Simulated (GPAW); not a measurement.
Write an ASE script for GPAW 26.7.0 that does the following.

```yaml
Task: equation of state
Functional: r2SCAN
Potentials_or_basis: GPAW PAW data sets (gpaw-data 1.2.1)
Cutoff: 600 eV
Basis: pw
k_mesh: 11 × 11 × 11
Occupations: fermi-dirac, width 0.05 eV
Spin: no spin polarisation
Maxiter: 150
Eos_scales: "[0.94, 0.96, 0.98, 1.0, 1.02, 1.04, 1.06]"
```

Crystal: Nb.

```
Nb
1.0
    -1.66395    1.66395    1.66395
     1.66395   -1.66395    1.66395
     1.66395    1.66395   -1.66395
Nb
1
Direct
  0.00000 0.00000 0.00000
```

The input as run:

run.py

```python
from ase import Atoms
from ase.eos import EquationOfState
from ase.io import Trajectory
from ase.units import GPa
from gpaw import GPAW, PW

atoms = Atoms(['Nb'],
              cell=[[-1.66395, 1.66395, 1.66395],
                    [1.66395, -1.66395, 1.66395],
                    [1.66395, 1.66395, -1.66395]],
              scaled_positions=[[0.0, 0.0, 0.0]],
              pbc=True)

traj = Trajectory('eos.traj', 'w')
volumes, energies = [], []
for x in [0.94, 0.96, 0.98, 1.0, 1.02, 1.04, 1.06]:
    a = atoms.copy()
    a.set_cell(atoms.cell * x**(1 / 3), scale_atoms=True)
    calc = GPAW(mode=PW(600),
                xc='MGGA_X_R2SCAN+MGGA_C_R2SCAN',
                kpts={'size': (11, 11, 11), 'gamma': True},
                occupations={'name': 'fermi-dirac', 'width': 0.05},
                nbands=15,
                convergence={'density': 1e-05, 'energy': 1e-05},
                maxiter=150,
                txt=f'eos-{x:.2f}.txt')
    a.calc = calc
    energies.append(a.get_potential_energy(force_consistent=True))
    volumes.append(a.get_volume())
    p = -a.get_stress()[:3].mean() / GPa
    calc.write(f'eos-{x:.2f}.gpw')
    traj.write(a)
    print(f'{x:.2f} {volumes[-1]:10.4f} A^3 {energies[-1]:14.6f} eV {p:9.3f} GPa', flush=True)

v0, e0, B = EquationOfState(volumes, energies, eos='birchmurnaghan').fit()
print(f'V0 = {v0:.4f} A^3, E0 = {e0:.6f} eV, B0 = {B / GPa:.2f} GPa')
```

Potentials or basis: GPAW PAW data sets (gpaw-data 1.2.1), pw.

The run is started by

```console
$ OMP_NUM_THREADS=1 python run.py
```

It gave:

The equilibrium volume is 18.09 Å³/atom (rough: see the caveat) and the bulk modulus is 181 GPa (rough).

Caveat: the PAW data sets were made with another functional, which shifts forces and pressure a little.

Wall time 7.3 min on 1 thread of Arm Neoverse N1, on a shared host, peak memory 0.74 GiB.
